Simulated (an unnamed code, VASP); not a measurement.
# SiC (P6_3mc): VASP beside the unnamed code, part 2 of 2

Wanted: the spread between two codes on one cell, functional and k mesh. The cell is taken from a series of runs on this material, whose earlier steps may have relaxed, scaled, displaced or heated it; both programs get it as it stands.

VASP 6.6.1 and the unnamed code.

So far: Set-up; VASP: relaxation of cell and atoms, PBEsol.

## Step 3: unnamed code: relaxation of cell and atoms, PBEsol

Level of this step: the unnamed code beside VASP: Kohn-Sham DFT, plane waves, PBEsol (unnamed code).

The unnamed code runs on its PAW soft_1 files.

The same cell, functional and mesh now go to the unnamed code.

input.yaml

```yaml
crystal:
  lattice:
    - [3.076621, 0.0, 0.0]
    - [-1.5383105, 2.664432, 0.0]
    - [0.0, 0.0, 15.0980843]
  atoms:
    - { symbol: Si, position: [0.33333333, 0.66666667, 0.83298615] }
    - { symbol: Si, position: [0.66666667, 0.33333333, 0.33298615] }
    - { symbol: Si, position: [0.66666667, 0.33333333, 0.6665006] }
    - { symbol: Si, position: [0.33333333, 0.66666667, 0.1665006] }
    - { symbol: Si, position: [0.0, 0.0, 0.49972942] }
    - { symbol: Si, position: [0.0, 0.0, 0.99972942] }
    - { symbol: C, position: [0.0, 0.0, 0.87436641] }
    - { symbol: C, position: [0.0, 0.0, 0.37436641] }
    - { symbol: C, position: [0.33333333, 0.66666667, 0.70799678] }
    - { symbol: C, position: [0.66666667, 0.33333333, 0.20799678] }
    - { symbol: C, position: [0.66666667, 0.33333333, 0.54152164] }
    - { symbol: C, position: [0.33333333, 0.66666667, 0.04152164] }
basis:
  ecutwfc: 420
  xc_grid: 2
hamiltonian:
  xc: pbesol
  pseudopotentials: { kind: paw, paw: { folder: soft_1 }, xc_functional: pbe }
kpoints:
  mp_grid: { grid: [10, 10, 2] }
scf:
  occupations: { method: fixed }
  max_iter: 100
relax:
  f_tol: 0.005
  max_steps: 60
  cell: {}
output:
  forces: true
  stress: true
checkpoint:
  write: "../cell.run"
  compress: false
  write_wavefunctions: false
  write_every: 100000
```

Launch:

```bash
$ dft run input.yaml --threads 8 --pin off --max-ram 18841MiB --backend cpu --events-out ev --progress --plain --runs-dir out
```

Numbers of over 12 decimals in the logs are rounded to 6 here.

The log of the run:

```text
Engine: dft, aarch64-unknown-linux-gnu
Pseudopotentials: kind: paw
Pseudopotential: Si, paw, valence charge 4, recommended cutoff 420 eV (normal), soft_1/Si.paw
Pseudopotential: C, paw, valence charge 4, recommended cutoff 420 eV (normal), soft_1/C.paw
Functional definition: PBEsol
  exchange = pbesol_x
  correlation = pbesol_c
Crystal: 12 atoms, lattice volume = 123.766 Å³
Basis set: ecut = 420 eV, 2415 PW (Γ), exchange–correlation on 48×48×216 points (8 copies of the dense FFT grid, shifted against one another)
Bands: 36, of which v1, the nominal top of the filled ones, is band 24 counted from 1 (23 counted from 0)
Symmetry: 12 space group operations
Space group: P63mc (ITA 186), of the structure as read, at distance tolerance 5.0e-5 Å
k-points: 28 of 200
Non-local potential: Si, projectors of the file, l = 0: 2, l = 1: 2, l = 2: 1
Non-local potential: C, projectors of the file, l = 0: 2, l = 1: 2, l = 2: 1
PAW form: soft (Blöchl's): semilocal exchange-correlation on the pseudo side does not see the compensation charge
PAW frozen core: Si, regenerated for the run's functional, and the local potential with it (the file was generated under x = pbe(κ = 0.804, μ = 0.219515), c = pbe(β = 0.066725))
PAW frozen core: C, regenerated for the run's functional, and the local potential with it (the file was generated under x = pbe(κ = 0.804, μ = 0.219515), c = pbe(β = 0.066725))
PAW one-centre angular grid: Si, 110 points (default); XC on 64 Gauss nodes
PAW one-centre angular grid: C, 110 points (default); XC on 64 Gauss nodes
Initial density: superposition of atomic densities (chi_scale 0.1, normalization cell, long waves kept (reshape's long-wave potential 0.00 eV rms))
Initial wavefunctions: pseudopotential atomic-orbital guess
Functional: x = pbesol(κ = 0.804, μ = 0.123457), c = pbesol(β = 0.046)
SCF iter   1: F=—  HF=-5220.894780 eV  |F-HF|=—  |Δ(HF+E_count)|=         —  Δρ=1.34e-1  dr2=2.70e1  ethr=3.10e-3  ⟨swp⟩=5.0  Hψ=4180  notcnv=0  defer=237
preconditioner: auto → none  [insulator: Δε(μ)=3.682 eV  Ē_g=12.783 eV  n_scr=10 (ndim 8)  ℏωp=23.1 eV  f_vac=0.000  ε∞_Penn≈4.3]
SCF iter   2: F=—  HF=-5212.769271 eV  |F-HF|=—  |Δ(HF+E_count)|=    8.13e0  Δρ=4.78e-2  dr2=1.73e0  ethr=3.10e-3  ⟨swp⟩=4.0  Hψ=2637  notcnv=0  defer=274
SCF iter   3: F=—  HF=-5212.303982 eV  |F-HF|=—  |Δ(HF+E_count)|=   4.65e-1  Δρ=1.87e-2  dr2=2.19e-1  ethr=3.10e-3  ⟨swp⟩=2.4  Hψ=1708  notcnv=0  defer=191
automatic band count: iteration 3 solves 33 bands in place of 36: the levels show a gap, and the empty bands left out lie too high to hold charge; the band table lists the bands solved (type scf.n_extra_bands for more)
SCF iter   4: F=—  HF=-5212.273112 eV  |F-HF|=—  |Δ(HF+E_count)|=   3.09e-2  Δρ=2.16e-3  dr2=1.67e-2  ethr=4.56e-4  ⟨swp⟩=3.1  Hψ=1395  notcnv=0  defer=167
automatic band count: iteration 4 solves 32 bands in place of 33: the levels show a gap, and the empty bands left out lie too high to hold charge; the band table lists the bands solved (type scf.n_extra_bands for more)
SCF iter   5: F=—  HF=-5212.270310 eV  |F-HF|=—  |Δ(HF+E_count)|=   2.80e-3  Δρ=7.70e-4  dr2=2.37e-3  ethr=3.47e-5  ⟨swp⟩=3.5  Hψ=1488  notcnv=0  defer=168
SCF iter   6: F=—  HF=-5212.269888 eV  |F-HF|=—  |Δ(HF+E_count)|=   4.22e-4  Δρ=2.41e-4  dr2=1.17e-4  ethr=4.94e-6  ⟨swp⟩=2.9  Hψ=1263  notcnv=0  defer=168
SCF iter   7: F=—  HF=-5212.269887 eV  |F-HF|=—  |Δ(HF+E_count)|=   7.93e-7  Δρ=5.30e-5  dr2=1.22e-5  ethr=2.43e-7  ⟨swp⟩=2.1  Hψ=1282  notcnv=0  defer=166
SCF iter   8: F=—  HF=-5212.269873 eV  |F-HF|=—  |Δ(HF+E_count)|=   1.35e-5  Δρ=1.67e-5  dr2=4.22e-7  ethr=2.54e-8  ⟨swp⟩=2.2  Hψ=1321  notcnv=0  defer=134
SCF iter   9: F=-5212.269873 eV  HF=-5212.269873 eV  |F-HF|=7.49e-9  |Δ(HF+E_count)|=   6.89e-8  Δρ=6.65e-6  dr2=3.30e-8  ethr=2.08e-10  ⟨swp⟩=5.1  Hψ=3435  notcnv=0
SCF 1 converged in 9 iterations: F = -5212.269873 eV  dr2 = 3.30e-8
  greatest PAW one-centre occupation: 0.645 electrons in one spin orbital (limit 2), on the C atom at site 7 (counted from 0), in its partial waves of l = 0
relax step   1: F+E_penalty+E_count = -5212.26987332 eV  Δ(F+E_penalty+E_count) = +0.000e0 eV  max|allowed force component| = 6.474e-3 eV/Å  Δτ_max = 0.0000 Å  P = +0.469 GPa  Ω = 123.766 Å³  (9 SCF iters, dr2 threshold 1.00e-7 eV, accepted)
[...]
relax step   2: F+E_penalty+E_count = -5212.27004483 eV  Δ(F+E_penalty+E_count) = -1.715e-4 eV  max|allowed force component| = 4.274e-3 eV/Å  Δτ_max = 0.0002 Å  P = +0.215 GPa  Ω = 123.906 Å³  energy of the carried Pulay correction = -1.321e-4 eV  (3 SCF iters, dr2 threshold 6.23e-7 eV, accepted)
[...]
relax step   3: F+E_penalty+E_count = -5212.27000793 eV  Δ(F+E_penalty+E_count) = +3.690e-5 eV  max|allowed force component| = 6.389e-4 eV/Å  Δτ_max = 0.0002 Å  P = -0.008 GPa  Ω = 124.029 Å³  energy of the carried Pulay correction = -2.475e-4 eV  (5 SCF iters, dr2 threshold 1.19e-7 eV, accepted)
[...]
relax step   4: F+E_penalty+E_count = -5212.27028627 eV  Δ(F+E_penalty+E_count) = -2.783e-4 eV  max|allowed force component| = 6.087e-4 eV/Å  Δτ_max = 0.0000 Å  P = -0.004 GPa  Ω = 124.029 Å³  stress off target by 4.26e-2 GPa  SCF on the basis re-selected at this cell (its energy is not comparable with the rows above)  (5 SCF iters)
basis re-selected at this cell: Δ(F+E_penalty+E_count) = -2.783e-4 eV, ΔP = +0.004 GPa vs the last step (what re-selecting the basis moved, of the pressure what is left beyond the Pulay correction that the steps carried, after the strain that the cell walked since its last selection, with what the two solves' SCF thresholds leave and, on support functions, any second-order correction that the steps lacked; it is no m [...]
SCF converged after 5 iterations
Free energy (F): -5212.270286 eV
Harris-Foulkes:  -5212.270286 eV  (|F-HF|=9.09e-12)
Internal energy: -5212.270286 eV  (E = F + TS)
E sigma→0 (E₀):  -5212.270286 eV
Fermi energy:    9.478308 eV
--- Per-component energies (eV) ---
  E_band       = 168.763892
  E_kinetic    = 797.592577
  E_local      = -570.365931  (includes V_loc(G=0)·N_el)
  E_nonlocal   = 272.250902
  E_hartree    = 188.576423
  E_xc         = -628.827064
  E_vxc        = -651.048037  (∫ρ·V_xc dr)
  E_paw        = -3563.374146  (= ΣΔE_a)
  E_vpaw       = -56.818733  (= ΣTr[D̂ρ^β])
  E_aug_tail   = 0.000300  (compensation charges beyond the density's cutoff)
  E_ewald      = -1708.439314
  E_core_change = 0.315967  (= ΣΔE_core)
  E_smearing   = -0.000000  (= −TS)
  E_closure    = 0.000000  (closes the sum)
  Σ components = -5212.270286   (vs F -5212.270286, Δ=0.00e0)
--- Forces (eV/Å), atoms counted from 1 ---
  atom   1  Si     0.00000000    -0.00000000    -0.00029353
  atom   2  Si     0.00000000     0.00000000    -0.00029353
  atom   3  Si     0.00000000    -0.00000000    -0.00049536
  atom   4  Si    -0.00000000     0.00000000    -0.00049536
  atom   5  Si     0.00000000    -0.00000000     0.00001257
  atom   6  Si     0.00000000     0.00000000     0.00001257
  atom   7  C      0.00000000     0.00000000     0.00016072
  atom   8  C      0.00000000    -0.00000000     0.00016072
  atom   9  C      0.00000000     0.00000000     0.00000504
  atom  10  C      0.00000000    -0.00000000     0.00000504
  atom  11  C      0.00000000     0.00000000     0.00060829
  atom  12  C      0.00000000    -0.00000000     0.00060829
  max |Σ_I F_I| component: 4.55e-6 eV/Å
--- Stress (GPa, compression-positive) ---
        0.014650       0.000000       0.000000
        0.000000       0.014650      -0.000000
        0.000000      -0.000000      -0.042568
  P = ⅓ Tr σ = -0.0044 GPa (-0.044 kbar)
--- Relaxed structure (3 steps of the walk, 3 accepted, 1 SCFs on fresh bases) ---
  F+E_penalty+E_count = -5212.27028627 eV   max|allowed force component| = 6.087e-4 eV/Å   (the final SCF, on the basis selected at the relaxed cell)
  cell:  # Å, volume = 124.0286 Å³
    - [3.078850, 0.0, 0.0]
    - [-1.539425, 2.666362, 0]
    - [0.0, 0, 15.108249]
  atoms:
    - { symbol: Si, position: [0.333333, 0.666667, 0.832997] }
    - { symbol: Si, position: [0.666667, 0.333333, 0.332997] }
    - { symbol: Si, position: [0.666667, 0.333333, 0.666503] }
    - { symbol: Si, position: [0.333333, 0.666667, 0.166503] }
    - { symbol: Si, position: [0, 0, 0.499716] }
    - { symbol: Si, position: [0, 0, 0.999716] }
    - { symbol: C, position: [0, 0, 0.874371] }
    - { symbol: C, position: [0, 0, 0.374371] }
    - { symbol: C, position: [0.333333, 0.666667, 0.708005] }
    - { symbol: C, position: [0.666667, 0.333333, 0.208005] }
    - { symbol: C, position: [0.666667, 0.333333, 0.541510] }
    - { symbol: C, position: [0.333333, 0.666667, 0.041510] }
```

Run time: 4.5 s. Hardware: 8 threads of Arm Neoverse V2, shared host; peak memory 0.52 GiB.

## Step 4: Differences

Known differences besides the potentials themselves: fixed occupations in the unnamed code, narrow Gaussian smearing in VASP; the cutoff is 420 eV in the unnamed code and 600 eV in VASP; the unnamed code makes its cores anew for this functional, VASP keeps those of its PBE data sets; the unnamed code adds a Pulay correction to the stress that steers its cell, VASP none. Total energies have different zeros and are not compared.

Both answers:

```tsv
quantity	unnamed code	VASP	difference
volume (Å³)	124.03	124.14	-0.09 %
edge a after relaxation, in the typed setting (Å)	3.079	3.080	-0.03 %
edge c after relaxation, in the typed setting (Å)	15.108	15.112	-0.02 %
```

## Step 5: Results

* difference in volume (relaxation of cell and atoms, PBEsol): -0.089 %

**Reading.** The difference in volume is -0.089 % (relaxation of cell and atoms, PBEsol), within the 1.2 % picked in this series as the mark of a large difference, as far as the stopping tolerances let one tell. Such differences can come from data sets, numerical settings and the points named under the comparisons, not from the functional's error against experiment.

[Lines on the potential files, build, host, timing and source positions are cut from VASP's logs without a mark.]

[Logs are printed without paths, hosts, clocks, repeated set-up lines and the standing remarks that a program may print on its own settings, such as how far it seeks lower states.]

[Hosts, paths, dates, database ids (printed as entryN), source tags and the programs' standing remarks are cut or masked in the printed files.]

[VASP runs that did not converge can be left out without a line of their own.]
